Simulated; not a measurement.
BaZnAsF (P4/nmm) from a database structure, relaxed with r2SCAN. The symmetry is P4/nmm (No. 129, tetragonal); conventional cell a = 4.235 Å, c = 9.557 Å, 21.42 Å³ an atom. Around Ba lie 4 F at 2.63 Å and 4 As at 3.46 Å; around Zn lie 4 As at 2.58 Å; around As lie 4 Zn at 2.58 Å and 4 Ba at 3.46 Å; around F lie 4 Ba at 2.63 Å.

```
CELL_PARAMETERS angstrom
4.23496 0.00000 0.00000
0.00000 4.23496 0.00000
0.00000 0.00000 9.55662
ATOMIC_POSITIONS crystal
Ba 0.00000 0.50000 0.83653
Ba 0.50000 0.00000 0.16347
Zn 0.50000 0.50000 0.50000
Zn 0.00000 0.00000 0.50000
As 0.00000 0.50000 0.34545
As 0.50000 0.00000 0.65455
F 0.50000 0.50000 0.00000
F 0.00000 0.00000 0.00000
```

4 runs of the program on this cell differ in the functional (and in the settings that go with it). Levels are in eV from each run's valence top; v1 is the last filled band, c1 the first empty one.

Run A, mean stress +1.5 GPa (compression positive):

| point | v4 | v3 | v2 | v1 | c1 | c2 |
| --- | --- | --- | --- | --- | --- | --- |
| Γ | -2.13 | -0.65 | 0.00 | 0.00 | 0.26 | 1.48 |
| X | -1.13 | -1.13 | -0.90 | -0.90 | 1.81 | 1.81 |
| M | -2.53 | -2.53 | -2.44 | -2.44 | 2.25 | 2.25 |
| Z | -2.13 | -0.94 | -0.01 | -0.01 | 0.35 | 1.60 |

Run B, mean stress -4.2 GPa (compression positive):

| point | v4 | v3 | v2 | v1 | c1 | c2 |
| --- | --- | --- | --- | --- | --- | --- |
| Γ | -2.14 | -0.68 | 0.00 | 0.00 | 0.13 | 1.40 |
| X | -1.14 | -1.14 | -0.90 | -0.90 | 1.70 | 1.70 |
| M | -2.53 | -2.53 | -2.45 | -2.45 | 2.14 | 2.14 |
| Z | -2.14 | -0.99 | -0.01 | -0.01 | 0.22 | 1.52 |

Run C, mean stress 0.0 GPa (compression positive):

| point | v4 | v3 | v2 | v1 | c1 | c2 |
| --- | --- | --- | --- | --- | --- | --- |
| Γ | -2.20 | -0.65 | 0.00 | 0.00 | 0.59 | 1.82 |
| X | -1.15 | -1.15 | -0.93 | -0.93 | 2.21 | 2.21 |
| M | -2.58 | -2.58 | -2.51 | -2.51 | 2.60 | 2.60 |
| Z | -2.20 | -0.90 | -0.01 | -0.01 | 0.68 | 1.95 |

Run D, mean stress +0.7 GPa (compression positive):

| point | v4 | v3 | v2 | v1 | c1 | c2 |
| --- | --- | --- | --- | --- | --- | --- |
| Γ | -2.30 | -0.69 | 0.00 | 0.00 | 1.02 | 2.08 |
| X | -1.21 | -1.21 | -0.97 | -0.97 | 2.61 | 2.61 |
| M | -2.70 | -2.70 | -2.65 | -2.65 | 2.92 | 2.92 |
| Z | -2.30 | -0.96 | -0.01 | -0.01 | 1.13 | 2.22 |

**Question.** Match the runs to LDA, PBE, r2SCAN, HSE06.

**Answer.** A is PBE, B is LDA, C is r2SCAN, D is HSE06. In order of the gap: LDA 0.13, PBE 0.26, r2SCAN 0.59, HSE06 1.02 eV. The stress vanishes for r2SCAN, which relaxed the cell.

(Simulation; spin polarisation is off.)

Spin-orbit coupling is left out.

The program warns that its thresholds are loose for a hybrid's stress.

The meshes of the hybrids are coarse, so their gaps aren't converged to the digits shown.

Wall time of the runs with 8 atoms in the input: LDA single point, 6 s; PBE band structure, 8.3 s; r2SCAN single point, 9.1 s; PBE relaxation, 31 s; r2SCAN relaxation, 44 s; HSE06 single point, 81 s. They ran on 4 threads of Intel Xeon Platinum 8488C (Sapphire Rapids). Launch command: `dft run input.yaml --threads 4 --pin off --max-ram 7372MiB --backend cpu --events-out ev --progress --plain --runs-dir out`. Each time covers all that its run computed. The hosts were shared, so the times are rough. The program was a development build.
